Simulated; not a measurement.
**LiAlSiH2O5, one structure, two calculations**

Cell: a computed structure from the Materials Project (it need not be an observed phase), atoms as given.

Space group Pna2_1 (No. 33); a = 10.6157, b = 7.9991, c = 5.1203 Å.

```csv
site,Wyckoff,site symmetry,x,y,z
Li,4a,1,0.3145,0.1576,0.7648
Al,4a,1,0.3390,0.5667,0.7613
Si,4a,1,0.1318,0.8534,0.7617
H13,4a,1,0.9467,0.6105,0.8618
H17,4a,1,0.9659,0.5395,0.3454
O21,4a,1,0.4808,0.6773,0.8111
O25,4a,1,0.2105,0.6903,0.8712
O29,4a,1,0.3226,0.5196,0.4256
O33,4a,1,0.3351,0.3799,0.9499
O37,4a,1,0.9468,0.4874,0.8872
```

One atom of each set is listed.

First run. The numbers come from a DFT calculation (PBE, plane waves and PAW, scalar-relativistic, 420 eV cutoff, Γ-centred 2×3×5 k-points, Fermi–Dirac smearing 0.02 eV).

```tsv
site	V_zz (10²¹ V/m²)	η
Li	-0.081	0.16
Al	0.51	0.49
Si	0.61	0.94
H13	3.14	0.15
H17	4.09	0.12
O21	6.79	0.49
O25	6.66	0.52
O29	6.50	0.71
O33	6.32	0.60
O37	-14.94	0.74
```

Second run. The same atoms and settings, except that the functional is r2SCAN and the cutoff is 500 eV.

Task: Given the first result, estimate the second.

Result: 

```tsv
site	V_zz	η	change of V_zz
Li	-0.078	0.21	0.00
Al	0.50	0.48	-0.01
Si	-0.57	1.00	–
H13	3.04	0.16	-0.10
H17	4.01	0.12	-0.08
O21	6.64	0.47	-0.15
O25	6.52	0.51	-0.14
O29	6.40	0.70	-0.10
O33	6.20	0.57	-0.12
O37	-15.41	0.74	-0.47
```

The largest change of V_zz along a kept axis is on O37, from -14.94 to -15.41. In per cent, |V_zz| changes by -3 on Al, -3 to -2 on H, -2 to +3 on O (all sites that start above 0.5, bar those whose gradient vanishes or changes sign or whose main axis turns by over 40°). On Si the largest principal value lies along another axis in the second run, so the two V_zz can't be compared directly.

The lattice is static: at room temperature water may turn and average the couplings of its hydrogen.
For the first run: With these PAW files V_zz is typically within 2 to 3 % of all-electron values, but misses above 10 % occur on Li.
For the second run: At this cell the principal stresses reach 5 GPa in size with r2SCAN, which can matter for small gradients. The largest force is 0.6 eV/Å, so the atoms aren't at the calculated equilibrium and relaxing them would move these values. With these PAW files V_zz is typically within 2 to 3 % of all-electron values, but misses above 10 % occur on Al, Li.

Run times: of two timed runs behind this (inputs of 40 atoms), the shorter needed 2.5 min of wall time and the longer 4.2 min, on one thread of Arm Neoverse V1. Launch command: `dft run input.yaml --threads 1 --pin off --max-ram 2560MiB --backend cpu --events-out ev --progress --plain --runs-dir out`. The hosts were shared with other jobs. The program was a development build.
